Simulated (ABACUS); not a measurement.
# Ti3AlN (Pm-3m) in ABACUS: equation of state

Aim: energy against volume of Ti3AlN in PBE, for its equilibrium volume and stiffness.

Everything below comes from runs of ABACUS 3.10.1. Logs are shortened: lines on timing, memory, paths and dates and some standing lists are left out, and cuts for length are marked.

### Step 1. The structure

It takes space group Pm-3m (No. 221, cubic). Conventional cell: a = 4.117 Å, b = 4.117 Å, c = 4.117 Å, α = 90.00°, β = 90.00°, γ = 90.00°. Around Ti (site symmetry 4/mmm) lie 2 N at 2.06 Å. Al (site symmetry m-3m) is surrounded by 12 Ti at 2.91 Å. Around N (site symmetry m-3m) lie 6 Ti at 2.06 Å.

The cell comes from a database or a generator and needn't be the stable form of this composition.

### Step 2. Equation of state, PBE, 13.12 Å³/atom (volume scaled by 0.94)

Input file INPUT:

```
INPUT_PARAMETERS
suffix              Ti3AlN
calculation         scf
basis_type          pw
pseudo_dir          ./
symmetry            1
dft_functional      pbe
ecutwfc             84
pseudo_rcut         10
nspin               1
nbands              27
ks_solver           dav
smearing_method     fd
smearing_sigma      0.00367493
scf_thr             1e-08
scf_nmax            100
mixing_type         broyden
mixing_beta         0.7
cal_force           1
cal_stress          1
kpar                4
```

Input file STRU:

```
ATOMIC_SPECIES
Ti 47.8670 Ti.upf
Al 26.9815 Al.upf
N 14.0070 N.upf

LATTICE_CONSTANT
1.8897261246

LATTICE_VECTORS
4.0329644210 0.0000000000 0.0000000000
0.0000000000 4.0329644210 0.0000000000
0.0000000000 0.0000000000 4.0329644210

ATOMIC_POSITIONS
Direct

Ti
0.0
3
0.0000000000 0.5000000000 0.5000000000 1 1 1
0.5000000000 0.5000000000 0.0000000000 1 1 1
0.5000000000 0.0000000000 0.5000000000 1 1 1

Al
0.0
1
0.0000000000 0.0000000000 0.0000000000 1 1 1

N
0.0
1
0.5000000000 0.5000000000 0.5000000000 1 1 1
```

Input file KPT:

```
K_POINTS
0
Gamma
7 7 7 0 0 0
```

Potentials or basis: PseudoDojo NC SR 0.4.1 PBE standard, plane waves.

Launch:

```sh
OMP_NUM_THREADS=1 mpirun -np 4 abacus > log
```

running log:

```text
ABACUS v3.10.1

               Atomic-orbital Based Ab-initio Computation at UStc

 ------------------------------------------------------------------------------------

 READING GENERAL INFORMATION
                           global_out_dir = OUT.Ti3AlN/
                           global_in_card = INPUT
                               pseudo_dir = ./
                              orbital_dir =
                                    DSIZE = 4
                                    GSIZE = 1

 READING UNITCELL INFORMATION
                                    ntype = 3
                  lattice constant (Bohr) = 1.88973
              lattice constant (Angstrom) = 1

 READING ATOM TYPE 1
                               atom label = Ti
                      L=0, number of zeta = 1
                      L=1, number of zeta = 1
                      L=2, number of zeta = 1
             number of atom for this type = 3

 READING ATOM TYPE 2
                               atom label = Al
                      L=0, number of zeta = 1
                      L=1, number of zeta = 1
                      L=2, number of zeta = 1
             number of atom for this type = 1

 READING ATOM TYPE 3
                               atom label = N
                      L=0, number of zeta = 1
                      L=1, number of zeta = 1
                      L=2, number of zeta = 1
             number of atom for this type = 1

                        TOTAL ATOM NUMBER = 5
DIRECT COORDINATES
    atom                   x                   y                   z     mag                  vx                  vy                  vz
taud_Ti1            0.0000000000        0.5000000000        0.5000000000  0.0000        0.0000000000        0.0000000000        0.0000000000
taud_Ti2            0.5000000000        0.5000000000        0.0000000000  0.0000        0.0000000000        0.0000000000        0.0000000000
taud_Ti3            0.5000000000        0.0000000000        0.5000000000  0.0000        0.0000000000        0.0000000000        0.0000000000
taud_Al1            0.0000000000        0.0000000000        0.0000000000  0.0000        0.0000000000        0.0000000000        0.0000000000
taud_N1            0.5000000000        0.5000000000        0.5000000000  0.0000        0.0000000000        0.0000000000        0.0000000000

                          Volume (Bohr^3) = 442.659
                             Volume (A^3) = 65.5953

 Lattice vectors: (Cartesian coordinate: in unit of a_0)
             +4.03296                  +0                  +0
                   +0            +4.03296                  +0
                   +0                  +0            +4.03296
 Reciprocal vectors: (Cartesian coordinate: in unit of 2 pi/a_0)
            +0.247957                  -0                  +0
                   -0           +0.247957                  -0
                   +0                  -0           +0.247957
 The esolver type has been set to : ksdft_pw

                PAO radial cut off (Bohr) = 10

 Read in pseudopotential file is Ti.upf
                     pseudopotential type = NC
          exchange-correlation functional = PBE
                 nonlocal core correction = 1
                        valence electrons = 12
                                     lmax = 2
                           number of zeta = 4
                     number of projectors = 6
                           L of projector = 0
                           L of projector = 0
                           L of projector = 1
                           L of projector = 1
                           L of projector = 2
                           L of projector = 2
                PAO radial cut off (Bohr) = 10

 Read in pseudopotential file is Al.upf
                     pseudopotential type = NC
          exchange-correlation functional = PBE
                 nonlocal core correction = 1
                        valence electrons = 3
                                     lmax = 2
                           number of zeta = 2
                     number of projectors = 6
                           L of projector = 0
                           L of projector = 0
                           L of projector = 1
                           L of projector = 1
                           L of projector = 2
                           L of projector = 2
                PAO radial cut off (Bohr) = 10

 Read in pseudopotential file is N.upf
                     pseudopotential type = NC
          exchange-correlation functional = PBE
                 nonlocal core correction = 1
                        valence electrons = 5
                                     lmax = 1
                           number of zeta = 2
                     number of projectors = 4
                           L of projector = 0
                           L of projector = 0
                           L of projector = 1
                           L of projector = 1
     initial pseudo atomic orbital number = 38

 SETUP THE ELECTRONS NUMBER
            electron number of element Ti = 12
      total electron number of element Ti = 36
            electron number of element Al = 3
      total electron number of element Al = 3
             electron number of element N = 5
       total electron number of element N = 5
            AUTOSET number of electrons:  = 44
                           occupied bands = 22
                                   NBANDS = 27
                                   NLOCAL = 45

[... 30 lines left out ...]
mixing_gg0: 1
mixing_gg0_min: 0.1
mixing_ndim: 8
----------- Double Check Mixing Parameters End ------------

 LATTICE VECTORS: (CARTESIAN COORDINATE: IN UNIT OF A0)
             +4.03296                  +0                  +0
                   +0            +4.03296                  +0
                   +0                  +0            +4.03296
                       right hand lattice = 1
                                   NORM_A = 4.03296
                                   NORM_B = 4.03296
                                   NORM_C = 4.03296
                           ALPHA (DEGREE) = 90
                           BETA  (DEGREE) = 90
                           GAMMA (DEGREE) = 90

 The lattice vectors have been changed (STRU_SIMPLE.cif)

(for optimal symmetric configuration:)
                             BRAVAIS TYPE = 1
                     BRAVAIS LATTICE NAME = 01. Cubic P (simple)
                                    ibrav = 1
                                    IBRAV = 1
                                  BRAVAIS = SIMPLE CUBIC
                       LATTICE CONSTANT A = 4.03296
Original cell was already a primitive cell.
                        ROTATION MATRICES = 48
              PURE POINT GROUP OPERATIONS = 48
                   SPACE GROUP OPERATIONS = 48
                              POINT GROUP = O_h
               POINT GROUP IN SPACE GROUP = O_h

 SETUP K-POINTS
                                    nspin = 1
                   Input type of k points = Monkhorst-Pack(Gamma)
                                   nkstot = 343
                       right hand lattice = 1
(for reciprocal lattice: )
                             BRAVAIS TYPE = 1
                     BRAVAIS LATTICE NAME = 01. Cubic P (simple)
                                    ibrav = 1
                       right hand lattice = 1
(for k-lattice: )
                             BRAVAIS TYPE = 1
                     BRAVAIS LATTICE NAME = 01. Cubic P (simple)
                                    ibrav = 1
                       right hand lattice = 1
                        ROTATION MATRICES = 48
                               nkstot_ibz = 20
K-POINTS REDUCTION ACCORDING TO SYMMETRY
     IBZ    DIRECT_X    DIRECT_Y    DIRECT_Z  WEIGHT  ibz2bz
       1  0.00000000  0.00000000  0.00000000  0.0029       0
       2  0.14285714  0.00000000  0.00000000  0.0175       1
       3  0.28571429  0.00000000  0.00000000  0.0175       2
       4  0.42857143  0.00000000  0.00000000  0.0175       3
       5  0.14285714  0.14285714  0.00000000  0.0350       8
       6  0.28571429  0.14285714  0.00000000  0.0700       9
[... 12 lines left out ...]
      19  0.42857143  0.28571429  0.42857143  0.0700     122
      20  0.42857143  0.42857143  0.42857143  0.0233     171

                               nkstot now = 20
[... K-POINTS DIRECT COORDINATES: 20 rows ...]

           k-point number in this process = 5
       minimum distributed K point number = 5
[... stars of the k points ...]

[... K-POINTS CARTESIAN COORDINATES: 5 rows ...]

[... K-POINTS DIRECT COORDINATES: 5 rows ...]

 SETUP PLANE WAVES FOR WAVE FUNCTIONS
     energy cutoff for wavefunc (unit:Ry) = 84
              fft grid for wave functions = [ 45, 45, 45 ]
                    number of plane waves = 6451
                         number of sticks = 421

 PARALLEL PW FOR WAVE FUNCTIONS
     PROC   COLUMNS(POT)             PW
        1            421           6451
 --------------- sum -------------------
        1            421           6451

 SETUP NONLOCAL PSEUDOPOTENTIALS IN PLANE WAVE BASIS
 Ti non-local projectors:
 projector 1 L=0
 projector 2 L=0
 projector 3 L=1
 projector 4 L=1
 projector 5 L=2
 projector 6 L=2
 Al non-local projectors:
 projector 1 L=0
 projector 2 L=0
 projector 3 L=1
 projector 4 L=1
 projector 5 L=2
 projector 6 L=2
 N non-local projectors:
 projector 1 L=0
 projector 2 L=0
 projector 3 L=1
 projector 4 L=1
      TOTAL NUMBER OF NONLOCAL PROJECTORS = 80

 Init Non-Local PseudoPotential table :
 Init Non-Local-Pseudopotential done.

                                     npwx = 5758

 Make real space PAO into reciprocal space.
       max mesh points in Pseudopotential = 1001
     dq(describe PAO in reciprocal space) = 0.01
                                    max q = 1104

 number of pseudo atomic orbitals for Ti is 4
WARNING: norm of atomic wavefunction # 3 of atomic type Ti is 0.999984, renormalized
WARNING: norm of atomic wavefunction # 4 of atomic type Ti is 0.999619, renormalized

 number of pseudo atomic orbitals for Al is 2
WARNING: norm of atomic wavefunction # 1 of atomic type Al is 0.99999, renormalized
WARNING: norm of atomic wavefunction # 2 of atomic type Al is 0.998797, renormalized

 number of pseudo atomic orbitals for N is 2
WARNING: norm of atomic wavefunction # 2 of atomic type N is 0.999999, renormalized

 -------------------------------------------
 SELF-CONSISTENT
 -------------------------------------------
                                 init_chg = atomic

 PW ALGORITHM --------------- ION=   1  ELEC=   1--------------------------------

 Density error is 0.924898826226
                          Error Threshold = 0.01
----------------------------------------------------------
     Energy           Rydberg                 eV
----------------------------------------------------------
 E_KohnSham     -381.4016893574      -5189.2362020859
 E_Harris       -383.0624778091      -5211.8323882023
 E_Fermi        1.0658355059         14.5014360111
----------------------------------------------------------
[... 87 lines left out ...]
 Density error is 1.32520968596e-09
                          Error Threshold = 4.01441839778e-11
----------------------------------------------------------
     Energy           Rydberg                 eV
----------------------------------------------------------
 E_KohnSham     -381.8542066763      -5195.3930160668
 E_KS(sigma->0) -381.8529897132      -5195.3764584350
 E_Harris       -381.8543397105      -5195.3948260909
 E_band         -30.0885418764       -409.3756140311
 E_one_elec     -151.9700247427      -2067.6582617020
 E_Hartree      94.9971502787        1292.5025375525
 E_xc           -61.1542806082       -832.0466733625
 E_Ewald        -263.7246176779      -3588.1575032912
 E_entropy(-TS) -0.0024339261        -0.0331152637
 E_descf        0.0000000000         0.0000000000
 E_exx          0.0000000000         0.0000000000
 E_Fermi        1.0431574535         14.1928852790
----------------------------------------------------------

 charge density convergence is achieved
 final etot is -5195.3930161 eV
 EFERMI = 14.192885279 eV

 STATE ENERGY(eV) AND OCCUPATIONS    NSPIN == 1
 1/5 kpoint (Cartesian) = 0.0000 0.0000 0.0000 (5743 pws)
       1       -42.7749     0.00583090
       2       -42.6038     0.00583090
       3       -42.6038     0.00583090
       4       -19.3372     0.00583090
       5       -19.3372     0.00583090
       6       -19.3372     0.00583090
[... 135 lines left out ...]
      26        15.6525    1.46766e-14
      27        16.0783    2.93988e-18

------------------------------------------------------------------------------------------
 TOTAL-FORCE (eV/Angstrom)
------------------------------------------------------------------------------------------
                       Ti1         0.0000000000         0.0000000000         0.0000000000
                       Ti2         0.0000000000         0.0000000000         0.0000000000
                       Ti3         0.0000000000         0.0000000000         0.0000000000
                       Al1         0.0000000000         0.0000000000         0.0000000000
                        N1         0.0000000000         0.0000000000         0.0000000000
------------------------------------------------------------------------------------------

----------------------------------------------------------------
 TOTAL-STRESS (KBAR)
----------------------------------------------------------------
       128.8488911852        -0.0000000000        -0.0000000000
        -0.0000000000       128.8488911852         0.0000000000
        -0.0000000000         0.0000000000       128.8488911852
----------------------------------------------------------------
 TOTAL-PRESSURE: 128.848891 KBAR

 --------------------------------------------
 !FINAL_ETOT_IS -5195.3930160668260214 eV
 --------------------------------------------
```

Wall time 11 s (4 MPI ranks of AMD EPYC 9R14 (Zen 4), shared host); peak memory 0.52 GiB.

What came out:

```
Free energy            : -5195.3930 eV
Pressure               : 12.9 GPa
Band gap on the k mesh : none (metal or under the smearing width)
```

Caveat: there are fewer bands than atomic start orbitals, so a level may be missed at k points of high symmetry.

[end of part 1 of 2]
